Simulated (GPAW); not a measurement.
A run of GPAW 26.7.0 is set up as follows.

The input run.py:

```python
from ase.eos import EquationOfState
from ase.io import Trajectory
from ase.spacegroup import crystal
from ase.units import GPa
from gpaw import GPAW, PW

# Hg 4a
# Te 4c
atoms = crystal(['Hg', 'Te'],
                basis=[[0.0, 0.0, 0.0],
                       [0.25, 0.25, 0.25]],
                spacegroup=216, setting=1,  # F-43m
                cellpar=[6.429, 6.429, 6.429, 90.0, 90.0, 90.0],
                primitive_cell=True)

traj = Trajectory('eos.traj', 'w')
volumes, energies = [], []
for x in [0.94, 0.96, 0.98, 1.0, 1.02, 1.04, 1.06]:
    a = atoms.copy()
    a.set_cell(atoms.cell * x**(1 / 3), scale_atoms=True)
    calc = GPAW(mode=PW(600),
                xc={'name': 'BEEF-vdW', 'backend': 'libvdwxc'},
                kpts={'size': (6, 6, 6), 'gamma': True},
                occupations={'name': 'fermi-dirac', 'width': 0.05},
                nbands=18,
                convergence={'density': 1e-05, 'energy': 1e-05},
                maxiter=150,
                txt=f'eos-{x:.2f}.txt')
    a.calc = calc
    energies.append(a.get_potential_energy(force_consistent=True))
    volumes.append(a.get_volume())
    calc.write(f'eos-{x:.2f}.gpw')
    traj.write(a)
    print(f'{x:.2f} {volumes[-1]:10.4f} A^3 {energies[-1]:14.6f} eV', flush=True)

v0, e0, B = EquationOfState(volumes, energies, eos='birchmurnaghan').fit()
print(f'V0 = {v0:.4f} A^3, E0 = {e0:.6f} eV, B0 = {B / GPa:.2f} GPa')
```

Potentials or basis: GPAW PAW data sets (gpaw-data 1.2.1), pw.

The run is started by

```sh
$ OMP_NUM_THREADS=1 python run.py
```

(1) What does it give for the bulk modulus?

(2) What does it give for the equilibrium volume?

## Answers

(1) 28 GPa (rough).

(2) 38.65 Å³/atom (rough: see the caveat).

Caveat: the minimum lies near or beyond the end of the volumes run; the PAW data sets were made with another functional, which shifts forces and pressure a little.

The BEEF-vdW equation of state behind this (2 atoms in its input) needed 2.3 min of wall time on one thread of AMD EPYC 7R43 (Zen 3). The host was shared with other jobs, which can slow a run.
